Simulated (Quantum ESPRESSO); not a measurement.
# HgS under changes of volume

One of the cells (25.047 Å³/atom); the others are scaled copies at fixed shape and fractional positions:

```xyz
2
Lattice="0.0000 2.9259 2.9259 2.9259 0.0000 2.9259 2.9259 2.9259 0.0000" Properties=species:S:1:pos:R:3 pbc="T T T"
Hg    0.0000    0.0000    0.0000
S     4.3888    4.3888    4.3888
```

Measurements of this composition are mostly on another form, of space group No. 152.

- Program: Quantum ESPRESSO 7.5
- Functional: LDA
- Potentials or basis: GBRV 1.5 LDA
- Cutoff: 612 eV
- Density cutoff: 4898 eV
- k mesh: 8 × 8 × 8
- Occupations: fermi-dirac, width 0.05 eV
- Spin: no spin polarisation

| volume (Å³/atom) | energy over the lowest point (meV/atom) | pressure (GPa) |
| --- | --- | --- |
| 23.544 | ? | ? |
| 24.045 | 3.35 | 1.8 |
| 24.546 | 0.00 | 0.3 |
| 25.047 | 1.07 | -1.0 |
| 25.548 | 6.00 | -2.2 |
| 26.049 | 14.44 | -3.2 |
| 26.550 | 25.93 | -4.1 |

What does the run at 23.544 Å³/atom give?

Energy over the lowest point 11.65 meV/atom; pressure 3.5 GPa.

Worked out: A Birch-Murnaghan fit of order 3 (a polynomial in V^(-2/3)) to the other rows has its minimum at 24.67 Å³/atom with B0 = V·E''(V) = 67 GPa and B' = 4.8. It gives 11.64 meV/atom at 23.544 Å³/atom, against the run's 11.65, and -dE/dV = 3.5 GPa, against 3.5.

Energies are extrapolated to zero smearing.

Cost: 7 timed runs behind this (LDA single point; inputs of 2 atoms) took 19 to 22 s of wall time each (median 20 s), on one thread of AMD EPYC 7R32 (Zen 2). Launch command: `OMP_NUM_THREADS=1 pw.x -in pw.in > pw.out`. The hosts were shared with other jobs, which can slow a run.
